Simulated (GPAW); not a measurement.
Here is a GPAW 26.7.0 calculation.

run.py

```python
from ase import Atoms
from ase.eos import EquationOfState
from ase.io import Trajectory
from ase.units import GPa
from gpaw import GPAW, PW

atoms = Atoms(['In', 'In', 'As', 'As'],
              cell=[[4.3113997005, 0.0, 0.0],
                    [-2.1556998503, 3.7337816665, 0.0],
                    [0.0, 0.0, 7.08878558]],
              scaled_positions=[[0.3333333333, 0.6666666667, 0.00058814],
                                [0.6666666667, 0.3333333333, 0.50058814],
                                [0.3333333333, 0.6666666667, 0.37491186],
                                [0.6666666667, 0.3333333333, 0.87491186]],
              pbc=True)

traj = Trajectory('eos.traj', 'w')
volumes, energies = [], []
for x in [0.94, 0.96, 0.98, 1.0, 1.02, 1.04, 1.06]:
    a = atoms.copy()
    a.set_cell(atoms.cell * x**(1 / 3), scale_atoms=True)
    calc = GPAW(mode=PW(600),
                xc='PBE',
                kpts={'size': (7, 7, 4), 'gamma': True},
                occupations={'name': 'fermi-dirac', 'width': 0.05},
                nbands=31,
                convergence={'density': 1e-05, 'energy': 1e-05},
                maxiter=150,
                txt=f'eos-{x:.2f}.txt')
    a.calc = calc
    energies.append(a.get_potential_energy(force_consistent=True))
    volumes.append(a.get_volume())
    p = -a.get_stress()[:3].mean() / GPa
    calc.write(f'eos-{x:.2f}.gpw')
    traj.write(a)
    print(f'{x:.2f} {volumes[-1]:10.4f} A^3 {energies[-1]:14.6f} eV {p:9.3f} GPa', flush=True)

v0, e0, B = EquationOfState(volumes, energies, eos='birchmurnaghan').fit()
print(f'V0 = {v0:.4f} A^3, E0 = {e0:.6f} eV, B0 = {B / GPa:.2f} GPa')
```

Potentials or basis: GPAW PAW data sets (gpaw-data 1.2.1), pw.

Launch:

```sh
$ OMP_NUM_THREADS=1 python run.py
```

(1) Estimate the pressure derivative of the bulk modulus.

(2) Predict the bulk modulus at fixed shape and positions.

(3) Predict the equilibrium volume.

Answers

(1) 4.7.

(2) 49 GPa.

(3) 29.49 Å³/atom.

Caveat: the cell was scaled at fixed shape and fractional positions, which overstates the stiffness of a crystal with free parameters, most of all of layers and chains.

Time and hardware: the PBE equation of state behind this (4 atoms in its input) took 6.7 min of wall time on one thread of Arm Neoverse V1. The host was shared with other jobs.
